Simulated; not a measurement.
**InAg3 (Pm-3m)**

Theory: DFT r2SCAN, scalar-relativistic, plane waves, PAW.

Settings: cutoff 500 eV, Γ-centred mesh 10×10×10 on the computed 4-atom cell, Gaussian smearing of 0.10 eV; no spin polarisation.

The structure is relaxed at this level of theory with its symmetry kept. Whether it is the stable form of this composition wasn't checked.

```yaml
crystal:
  lattice:
    - [4.18608, 0.00000, 0.00000]
    - [0.00000, 4.18608, 0.00000]
    - [0.00000, 0.00000, 4.18608]
  atoms:
    - { symbol: In, position: [0.00000, 0.00000, 0.00000] }
    - { symbol: Ag, position: [0.00000, 0.50000, 0.50000] }
    - { symbol: Ag, position: [0.50000, 0.00000, 0.50000] }
    - { symbol: Ag, position: [0.50000, 0.50000, 0.00000] }
```

Task: Formation energy from the elements' standard states (uncorrected)?

Result: -0.042 eV/atom.

Task: Density of states at the Fermi level?

Result: 1.15 states/eV per cell.

Task: Löwdin character within 0.5 eV of the Fermi level?

Result: In 5p 48 %, Ag 5s 19 %, Ag 4d 12 %, In 5s 9 %, unprojected 11 %.

Task: Bulk modulus?

Result: 91 GPa.

Task: Its pressure derivative?

Result: 6.1.

Task: Bader charges (e)?

Result: In (1 in the cell) 0.43, Ag (3 in the cell) -0.14.

Cost: 8 of the runs behind this took 11 s to 1.9 min of wall time each (median 23 s), on one thread of Arm Neoverse V1 (where recorded). Among them: r2SCAN single point (5 runs), 21 to 71 s each; r2SCAN cell relaxation, 1.9 min. The times give a sense of scale, and aren't a controlled comparison. Some hosts were shared, so the times are rough. The program was a development build.
